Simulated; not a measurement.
# CaO2: the cell at several levels of theory

The task here is to estimate one member of a computed series from the others.

The runs shown are made with an electronic-structure code. PAW datasets, plane waves, zero pressure. Calculated at 0 K for a non-magnetic cell.

## The system as given

The symmetry is I4/mmm (No. 139, tetragonal); conventional cell a = 3.280 Å, c = 6.715 Å, 12.04 Å³ an atom. Around Ca lie 10 O at 2.44–2.61 Å; around O lie 1 O at 1.50 Å.

Coordinates:

```
Ca O
1.0
    -1.64012    1.64012    3.35757
     1.64012   -1.64012    3.35757
     1.64012    1.64012   -3.35757
Ca O
1 2
Direct
  0.50000 0.50000 0.00000
  0.88795 0.88795 0.00000
  0.11205 0.11205 0.00000
```

Set-up of the first run:

Input file input.yaml:

```yaml
crystal:
  lattice:
    - [-1.6401221511, 1.6401221511, 3.35756846]
    - [1.6401221511, -1.6401221511, 3.35756846]
    - [1.6401221511, 1.6401221511, -3.35756846]
  atoms:
    - { symbol: Ca, position: [0.5, 0.5, 0.0] }
    - { symbol: O, position: [0.88795098, 0.88795098, 0.0] }
    - { symbol: O, position: [0.11204902, 0.11204902, 0.0] }
kpoints:
  mp_grid: { grid: [10, 10, 10] }
hamiltonian:
  xc: pbe
scf:
  occupations: { method: fermi_dirac, width: 0.02 }
relax:
  f_tol: 0.005
  cell: {}
```

The run is started by

```console
$ dft run input.yaml --threads 2 --pin off --max-ram 2211MiB --backend cpu --events-out ev --progress --plain --runs-dir out
```

Steps of the session up to this table: PBE: cell and atoms; Relaxing with r2SCAN; Relaxation with PBEsol; Relaxation with LDA; Relaxation with HSE06.

One table of the session follows, with a row left open; its other results are not shown here.

| level | a (Å) | c (Å) | volume (Å³/atom) |
| --- | --- | --- | --- |
| PBE | 3.280 | 7.136 | 12.792 |
| r2SCAN | 3.268 | 6.734 | 11.989 |
| PBEsol | 3.247 | 6.756 | 11.870 |
| LDA | 3.216 | 6.477 | 11.167 |
| HSE06 | ? | ? | ? |

Estimate the missing values for HSE06.

**Answer.** a (Å): 3.267; c (Å): 6.878; volume (Å³/atom): 12.238. In the column «a (Å)» it lies between PBEsol (3.247) and r2SCAN (3.268).

What this shows: The first relaxation changed the volume by +6.2 % from the start. The volume runs from LDA (least) to PBE (most), a spread of 14.6 %, or 4.6 % in length if all axes shared it alike. The meshes differ: PBE 10×10×10, r2SCAN 10×10×10, PBEsol 10×10×10, LDA 10×10×10, HSE06 6×6×6.

Wall time of the runs with 3 atoms in the input: PBEsol relaxation, 13 s; LDA relaxation, 14 s; PBE relaxation, 15 s; r2SCAN relaxation, 23 s; HSE06 relaxation, 97 s. They ran on 2 threads of Arm Neoverse V2. The times give a sense of scale, and aren't a controlled comparison. The hosts were shared with other jobs. The program was a development build.
